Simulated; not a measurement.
## TlBiSe2 under changes of volume

One of the cells (30.115 Å³/atom); the others are scaled copies at fixed shape and fractional positions:

```
Bi Tl Se
1.0
     2.14116    1.23620    7.58498
    -2.14116    1.23620    7.58498
     0.00000   -2.47240    7.58498
Bi Tl Se
1 1 2
Direct
  0.00000 0.00000 0.00000
  0.50000 0.50000 0.50000
  0.26120 0.26120 0.26120
  0.73880 0.73880 0.73880
```

The cell comes from a database or a generator and needn't be the stable form of this composition.

```yaml
Program: an electronic-structure code
Functional: LDA
Potentials_or_basis: built-in PAW
Cutoff: "420 eV (not typed: the program's choice for these potentials)"
k_mesh: 7 × 7 × 7
Occupations: fermi-dirac, width 0.05 eV
Spin: no spin polarisation
```

```csv
volume (Å³/atom),energy over the lowest point (meV/atom),pressure (GPa),largest force (eV/Å)
28.308,0.00,-0.1,0.334
28.911,2.60,-1.2,0.224
29.513,9.11,-2.2,0.123
30.115,?,?,?
30.717,32.14,-3.9,0.058
31.320,47.94,-4.5,0.139
31.922,66.17,-5.1,0.214
```

Task: What does the run at 30.115 Å³/atom give?

Result: Energy over the lowest point 19.09 meV/atom; pressure -3.1 GPa; largest force 0.029 eV/Å.

Worked out: A Birch-Murnaghan fit of order 3 (a polynomial in V^(-2/3)) to the other rows has its minimum at 28.24 Å³/atom, just outside them, with B0 = V·E''(V) = 56 GPa and B' = 4.6 at fixed shape and positions, which overstates the stiffness. It gives 19.08 meV/atom at 30.115 Å³/atom, against the run's 19.09, and -dE/dV = -3.1 GPa, against -3.1.

Energies are extrapolated to zero smearing.

Caveats: the PAW data sets come from PBE, with cores solved anew for the run's functional, which leaves a small shift of forces and pressure.

Time and hardware: 7 timed runs behind this (LDA single point; inputs of 4 atoms) took 6.2 to 12 s of wall time each (median 6.9 s), on one thread of Intel Xeon at 2.3 GHz. Launch command: `dft run input.yaml --threads 1 --pin off --max-ram 3584MiB --backend cpu --events-out ev --progress --plain --runs-dir out`. The hosts were shared, and the program was a development build.
